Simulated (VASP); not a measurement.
SrMg3:

```
Sr Mg
1.0
     3.48191    0.00000    0.00000
     0.00000    5.44484    0.00000
     0.00000    0.00000    6.30342
Sr Mg
1 3
Direct
  0.50000 0.00000 0.16174
  0.50000 0.50000 0.80855
  0.00000 0.50000 0.37338
  0.00000 0.00000 0.65633
```

The cell comes from a database or a generator and needn't be the stable form of this composition.

- Program: VASP 6.6.1
- Task: relaxation of cell and atoms
- Functional: PBE
- Potentials or basis: VASP PAW PBE potentials, release 64 (Sr_sv_GW, Mg_sv_GW)
- Cutoff: 600 eV
- k mesh: 6 × 4 × 3
- Occupations: fermi-dirac, width 0.05 eV
- Spin: no spin polarisation

At the start: pressure -0.3 GPa; volume 29.88 Å³/atom.

How do energy, volume and symmetry change on relaxing?

Over 18 steps the energy falls by 24.9 meV/atom and the volume is 30.20 Å³/atom (+1.1 %); space group Pmm2 (No. 25, to 0.05 Å).

Step by step:
```csv
step,energy change (eV),largest force (eV/Å),pressure (GPa),volume (Å³)
1,0.0000,0.1010,-0.33,119.50
2,-0.0659,0.0812,0.13,118.42
3,-0.0824,0.0600,0.62,116.53
4,-0.0892,0.0957,0.43,117.74
5,-0.0916,0.1264,0.25,118.80
6,-0.0947,0.1055,0.04,119.91
7,-0.0954,0.0948,-0.07,120.49
8,-0.0950,0.0759,-0.29,121.66
9,-0.0955,0.0883,-0.14,120.85
10,-0.0967,0.0643,-0.08,120.57
11,-0.0978,0.0355,0.03,120.11
12,-0.0979,0.0408,0.07,119.94
13,-0.0989,0.0332,0.05,120.22
14,-0.0996,0.0225,0.03,120.61
15,-0.0996,0.0184,-0.02,120.75
16,-0.0996,0.0195,0.01,120.72
17,-0.0996,0.0185,0.00,120.73
18,-0.0997,0.0079,-0.01,120.80
```

Final structure:
```
Sr Mg
1.0
     3.66534    0.00000    0.00000
     0.00000    5.27598    0.00000
     0.00000    0.00000    6.24656
Sr Mg
1 3
Direct
  0.50000 0.00000 0.16498
  0.50000 0.50000 0.79488
  0.00000 0.50000 0.37918
  0.00000 0.00000 0.66096
```

Time and hardware: the PBE cell relaxation behind this (4 atoms in its input) took 75 min on one MPI rank of Intel Xeon Platinum 8259CL (Skylake/Cascade Lake). Launch command: `mpirun -np 1 vasp_std > vasp.out`. The host was shared with other jobs.
